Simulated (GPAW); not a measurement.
# Ge (Fd-3m) in GPAW: settings compared, part 2 of 2

GPAW 26.7.0. The steps go on from the part before.

**4. Equation of state, OLYP**

File run.py:

```python
import spglib
from ase import Atoms
from ase.eos import EquationOfState
from ase.io import Trajectory, read
from ase.units import GPa
from gpaw import GPAW, PW, setup_paths

setup_paths.insert(0, '.')

atoms = read('Ge.cif')
cell, positions, numbers = spglib.find_primitive(
    (atoms.cell[:], atoms.get_scaled_positions(), atoms.numbers), symprec=1e-4)
atoms = Atoms(numbers, cell=cell, scaled_positions=positions, pbc=True)

traj = Trajectory('eos.traj', 'w')
volumes, energies = [], []
for x in [0.94, 0.96, 0.98, 1.0, 1.02, 1.04, 1.06]:
    a = atoms.copy()
    a.set_cell(atoms.cell * x**(1 / 3), scale_atoms=True)
    calc = GPAW(mode=PW(600),
                xc='GGA_X_OPTX+GGA_C_LYP',
                kpts={'size': (8, 8, 8), 'gamma': True},
                occupations={'name': 'fermi-dirac', 'width': 0.05},
                nbands=11,
                convergence={'density': 1e-05, 'energy': 1e-05},
                eigensolver='davidson',
                maxiter=150,
                txt=f'eos-{x:.2f}.txt')
    a.calc = calc
    energies.append(a.get_potential_energy(force_consistent=True))
    volumes.append(a.get_volume())
    p = -a.get_stress()[:3].mean() / GPa
    calc.write(f'eos-{x:.2f}.gpw')
    traj.write(a)
    print(f'{x:.2f} {volumes[-1]:10.4f} A^3 {energies[-1]:14.6f} eV {p:9.3f} GPa', flush=True)

v0, e0, B = EquationOfState(volumes, energies, eos='birchmurnaghan').fit()
print(f'V0 = {v0:.4f} A^3, E0 = {e0:.6f} eV, B0 = {B / GPa:.2f} GPa')
```

File Ge.cif:

```cif
data_Ge
_cell_length_a 5.65782000
_cell_length_b 5.65782000
_cell_length_c 5.65782000
_cell_angle_alpha 90.00000000
_cell_angle_beta 90.00000000
_cell_angle_gamma 90.00000000
_space_group_name_H-M_alt 'Fd-3m'
_space_group_name_Hall 'F 4d 2 3 -1d'
_space_group_IT_number 227
loop_
_space_group_symop_operation_xyz
'x,y,z'
'-y+1/4,x+1/4,z+1/4'
'-x,-y+1/2,z+1/2'
'y+3/4,-x+1/4,z+3/4'
'x,-y,-z'
'-y+1/4,-x+3/4,-z+3/4'
'-x,y+1/2,-z+1/2'
'y+3/4,x+3/4,-z+1/4'
'z,x,y'
'z+1/4,-y+1/4,x+1/4'
'z+1/2,-x,-y+1/2'
'z+3/4,y+3/4,-x+1/4'
'-z,x,-y'
'-z+3/4,-y+1/4,-x+3/4'
'-z+1/2,-x,y+1/2'
'-z+1/4,y+3/4,x+3/4'
'y,z,x'
'x+1/4,z+1/4,-y+1/4'
'-y+1/2,z+1/2,-x'
'-x+1/4,z+3/4,y+3/4'
'-y,-z,x'
'-x+3/4,-z+3/4,-y+1/4'
'y+1/2,-z+1/2,-x'
'x+3/4,-z+1/4,y+3/4'
'-x+1/4,-y+1/4,-z+1/4'
'y,-x,-z'
'x+1/4,y+3/4,-z+3/4'
'-y+1/2,x,-z+1/2'
'-x+1/4,y+1/4,z+1/4'
'y,x+1/2,z+1/2'
'x+1/4,-y+3/4,z+3/4'
'-y+1/2,-x+1/2,z'
'-z+1/4,-x+1/4,-y+1/4'
'-z,y,-x'
'-z+3/4,x+1/4,y+3/4'
'-z+1/2,-y+1/2,x'
'z+1/4,-x+1/4,y+1/4'
'z+1/2,y,x+1/2'
'z+3/4,x+1/4,-y+3/4'
'z,-y+1/2,-x+1/2'
'-y+1/4,-z+1/4,-x+1/4'
[... 89 lines left out ...]
'-z+1/4,x+1/4,y+1/4'
'-z,-y+1/2,x+1/2'
'z+3/4,-x+1/4,y+3/4'
'z,y,x'
'z+1/4,x+1/4,-y+1/4'
'z+1/2,-y+1/2,-x'
'-y+3/4,-z+1/4,-x+3/4'
'-x+1/2,-z,y+1/2'
'y+1/4,-z+3/4,x+3/4'
'x+1/2,-z+1/2,-y'
'y+3/4,z+1/4,-x+3/4'
'x,z+1/2,y+1/2'
'-y+1/4,z+3/4,x+3/4'
'-x,z,-y'
'x+1/2,y+1/2,z'
'-y+3/4,x+3/4,z+1/4'
'-x+1/2,-y,z+1/2'
'y+1/4,-x+3/4,z+3/4'
'x+1/2,-y+1/2,-z'
'-y+3/4,-x+1/4,-z+3/4'
'-x+1/2,y,-z+1/2'
'y+1/4,x+1/4,-z+1/4'
'z+1/2,x+1/2,y'
'z+3/4,-y+3/4,x+1/4'
'z,-x+1/2,-y+1/2'
'z+1/4,y+1/4,-x+1/4'
'-z+1/2,x+1/2,-y'
'-z+1/4,-y+3/4,-x+3/4'
'-z,-x+1/2,y+1/2'
'-z+3/4,y+1/4,x+3/4'
'y+1/2,z+1/2,x'
'x+3/4,z+3/4,-y+1/4'
'-y,z,-x'
'-x+3/4,z+1/4,y+3/4'
'-y+1/2,-z+1/2,x'
'-x+1/4,-z+1/4,-y+1/4'
'y,-z,-x'
'x+1/4,-z+3/4,y+3/4'
'-x+3/4,-y+3/4,-z+1/4'
'y+1/2,-x+1/2,-z'
'x+3/4,y+1/4,-z+3/4'
'-y,x+1/2,-z+1/2'
'-x+3/4,y+3/4,z+1/4'
'y+1/2,x,z+1/2'
'x+3/4,-y+1/4,z+3/4'
'-y,-x,z'
'-z+3/4,-x+3/4,-y+1/4'
'-z+1/2,y+1/2,-x'
'-z+1/4,x+3/4,y+3/4'
'-z,-y,x'
'z+3/4,-x+3/4,y+1/4'
'z,y+1/2,x+1/2'
'z+1/4,x+3/4,-y+3/4'
'z+1/2,-y,-x+1/2'
'-y+3/4,-z+3/4,-x+1/4'
'-x+1/2,-z+1/2,y'
'y+1/4,-z+1/4,x+1/4'
'x+1/2,-z,-y+1/2'
'y+3/4,z+3/4,-x+1/4'
'x,z,y'
'-y+1/4,z+1/4,x+1/4'
'-x,z+1/2,-y+1/2'
loop_
_atom_site_label
_atom_site_type_symbol
_atom_site_symmetry_multiplicity
_atom_site_Wyckoff_symbol
_atom_site_fract_x
_atom_site_fract_y
_atom_site_fract_z
_atom_site_occupancy
Ge1 Ge 8 a 0.2500000000 0.2500000000 0.2500000000 1
```

On the command line:

```bash
gpaw-setup -f GGA_X_OPTX+GGA_C_LYP Ge
OMP_NUM_THREADS=1 python run.py
```

Hardware: 1 thread of Arm Neoverse V2, shared host.

Results (log left out):

* Equilibrium volume: 24.29 Å³/atom (rough: see the caveat)
* Bulk modulus: 53 GPa (rough)

Energy against volume, from the lowest point:
```csv
volume (Å³/atom),energy (meV/atom)
21.281,81.50
21.733,55.96
22.186,35.96
22.639,20.92
23.092,10.26
23.545,3.40
23.997,0.00
```

Caveat: the minimum lies near or beyond the end of the volumes run.

**5. Against experiment**

Step 3. Against the measured bulk modulus of Ge, 75.8 GPa (quoted in “Sub-monolayer structures of Ag overlayers on Ge(111): experimental observations and first-principles study”, 2019, arxiv:1908.00180), the calculated 59 GPa is off by -22.5 %. The fit is for a static lattice scaled at fixed shape and fixed fractional positions. The cell as given is a measured one (22.64 Å³/atom); BLYP+D4 puts the equilibrium volume +4.7 % from it, thermal expansion not counted.
